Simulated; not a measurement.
**PtS: single point with PBE**

Crystal: PtS.

```
Pt S
1.0
     3.49446    0.00000    0.00000
     0.00000    3.49446    0.00000
     0.00000    0.00000    6.11629
Pt S
2 2
Direct
  0.00000 0.50000 0.00000
  0.50000 0.00000 0.50000
  0.00000 0.00000 0.25000
  0.00000 0.00000 0.75000
```

The cell comes from a database or a generator and needn't be the stable form of this composition.

```
Program             : unnamed code
Task                : single point
Functional          : PBE
Potentials or basis : all-electron LAPW, scalar-relativistic
Cutoff              : 306 eV (chosen from the basis error)
Basis error allowed : 0.001 eV/atom
k mesh              : 8 × 8 × 5
Occupations         : fermi-dirac, width 0.05 eV
Spin                : no spin polarisation
```

The pressure is 2.6 GPa. The band gap on the k mesh is 0.49 eV, direct.

Stress tensor (GPa, compression positive):
```
2.70 0.00 0.00
0.00 2.70 0.00
0.00 0.00 2.48
```

Levels at points of the mesh, in eV from the valence-band top:
```
             k point  band 52  band 53  band 54  band 55  band 56  band 57  band 58  band 59  band 60  band 61
  (0.00, 0.00, 0.00)    -2.13    -2.09    -1.86    -1.79    -1.44     3.45     3.45     3.65     5.27     7.03
 (0.00, -0.50, 0.00)    -2.24    -2.07    -0.92    -0.43    -0.33     1.41     2.66     2.82     5.04     7.32
(-0.50, -0.50, 0.00)    -2.26    -2.26    -1.86     0.00     0.00     0.49     1.38     4.27     5.87     5.87
```

It took 32 s on 2 threads of Arm Neoverse V2 (shared host), peak memory 0.69 GiB.

Caveat: spin-orbit coupling is left out, which moves the levels of the heavy elements; an odd mesh through Γ misses points on the zone boundary, where band edges often lie.
